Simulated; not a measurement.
Here is a calculation.

input.yaml

```yaml
crystal:
  lattice:
    - [3.18, 0.0, 0.0]
    - [0.0, 3.18, 0.0]
    - [0.0, 0.0, 3.18]
  atoms:
    - { symbol: Pd, position: [0.0, 0.0, 0.0] }
    - { symbol: Ti, position: [0.5, 0.5, 0.5] }
kpoints:
  mp_grid: { grid: [8, 8, 8] }
  band_path:
    path:
      - [0.0, 0.0, 0.0]
      - [0.0, 0.5, 0.0]
      - [0.5, 0.5, 0.0]
      - [0.0, 0.0, 0.0]
      - [0.5, 0.5, 0.5]
      - [0.0, 0.5, 0.0]
    npoints: 8
scf:
  occupations: { method: fermi_dirac, width: 0.05 }
hamiltonian:
  xc: blyp
  pseudopotentials: { kind: all_electron, lapw: { basis_error: 0.001 } }
output:
  forces: true
  stress: true
  eigenvalues: true
```

Potentials or basis: all-electron LAPW, scalar-relativistic.

Launch:

```sh
$ dft run input.yaml --threads 1 --pin off --max-ram 3072MiB --backend cpu --events-out ev --progress --plain --runs-dir out
```

Q: Predict the band gap along the path.

A: None (metal or under the smearing width).

Q: Estimate the pressure.

A: 5.7 GPa.

Levels at the corners of the path, in eV from the Fermi level:
```
point  band 16  band 17  band 18  band 19  band 20  band 21  band 22  band 23  band 24
    Γ    -5.04    -3.01    -3.01    -3.01     0.45     0.45     2.04     2.04     2.04
    X    -3.30    -3.30    -3.26    -2.62    -0.79    -0.53     0.33     0.33     1.44
    M    -3.93    -3.93    -1.94    -0.75     0.72     0.72     0.86     2.09     2.09
    Γ    -5.04    -3.01    -3.01    -3.01     0.45     0.45     2.04     2.04     2.04
    R    -4.30    -1.90    -1.90    -1.62    -1.62    -1.62     2.24     2.24     6.62
    X    -3.30    -3.30    -3.26    -2.62    -0.79    -0.53     0.33     0.33     1.44
```

Timing: the BLYP band structure behind this (2 atoms in its input) took 15 s of wall time on one thread of Arm Neoverse V1, with a peak memory of 0.31 GiB. The host was shared, and the program was a development build.
